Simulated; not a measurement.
A run of the program is set up as follows.

Contents of input.yaml:

```yaml
crystal:
  lattice:
    - [2.682362, -1.52443, 0.0]
    - [2.682362, 1.52443, 0.0]
    - [-0.234311, 0.0, 5.269449]
  atoms:
    - { symbol: Fe, position: [0.0, 0.0, 0.5], spin: 3.0 }
    - { symbol: Fe, position: [0.0, 0.0, 0.0], spin: 3.0 }
    - { symbol: O, position: [0.335467, 0.335467, 0.744299] }
    - { symbol: O, position: [0.664533, 0.664533, 0.255701] }
kpoints:
  mp_grid: { grid: [10, 10, 5] }
  band_path:
    path:
      - [0.0, 0.0, 0.0]
      - [0.5, 0.5, -1.0]
      - [0.2738417777, 0.2738417777, -1.4365682711]
      - [0.5, 0.5, -0.5]
      - [0.672749856, 0.327250144, -0.5]
    npoints: 10
scf:
  occupations: { method: fermi_dirac, width: 0.05 }
hamiltonian:
  xc: r2scan
  pseudopotentials: { kind: all_electron, lapw: { basis_error: 0.002 } }
magnetization:
  spin_polarized: true
output:
  forces: true
  stress: true
  eigenvalues: true
```

Potentials or basis: all-electron LAPW, scalar-relativistic.

Run with:

```console
$ dft run input.yaml --threads 4 --pin off --max-ram 12288MiB --backend cpu --events-out ev --progress --plain --runs-dir out
```

Q: What does it give for the pressure?

A: -13.7 GPa.

Q: Estimate the net moment.

A: 8.00 μB per cell.

Q: Estimate the absolute moment.

A: 8.04 μB per cell.

Q: Estimate the band gap along the path.

A: None (metal or under the smearing width).

Stress tensor (GPa, compression positive):
```
-13.96   0.00  -0.01
  0.00 -13.14   0.00
 -0.01   0.00 -13.92
```

Caveat: semilocal functionals often make such compounds metallic where correlation or magnetic order opens a gap, which also shifts bond lengths.

Run time: the r2SCAN band structure behind this (4 atoms in its input) took 3.6 min of wall time on 4 threads of Arm Neoverse V2, with a peak memory of 3.2 GiB. The host was shared with other jobs. The program was a development build.
